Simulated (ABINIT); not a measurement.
WO3:

```
CELL_PARAMETERS angstrom
3.80620 0.00000 0.00000
0.00000 3.80620 0.00000
0.00000 0.00000 3.80620
ATOMIC_POSITIONS crystal
W 0.00000 0.00000 0.00000
O 0.50000 0.00000 0.00000
O 0.00000 0.50000 0.00000
O 0.00000 0.00000 0.50000
```

The cell comes from a database or a generator and needn't be the stable form of this composition.

Base run:

- Program: ABINIT 10.8.3 (patched build)
- Functional: PBEsol
- Potentials or basis: JTH PAW PBE v2.0
- Cutoff: 626 eV
- k mesh: 7 × 7 × 7
- Occupations: fermi-dirac, width 0.05 eV
- Spin: no spin polarisation

Its results: band gap on the k mesh 0.60 eV, indirect (least direct gap 1.56 eV); pressure 0.0 GPa.

Task: The run is repeated on the same cell with these changes: functional from PBEsol to r2SCAN; cutoff from 626 eV to 762 eV; fine-grid cutoff from 1224.51 eV to 1360.57 eV. What comes out?

Result: Band gap on the k mesh 0.98 eV, indirect (least direct gap 2.01 eV); pressure -2.2 GPa.

Caveats: the PAW data sets were made with another functional, which shifts forces and pressure a little; spin-orbit coupling is left out, which moves the levels of the heavy elements; the atomic spheres overlap.

A k mesh can miss the band edges.

Wall time of the runs with 4 atoms in the input: PBEsol band structure, 76 s; r2SCAN band structure, 4.1 min. They ran on one thread of Arm Neoverse V2. Launch command: `abinit run.abi > log 2>&1`. This isn't a like-for-like benchmark. The hosts were shared with other jobs, which can slow a run.
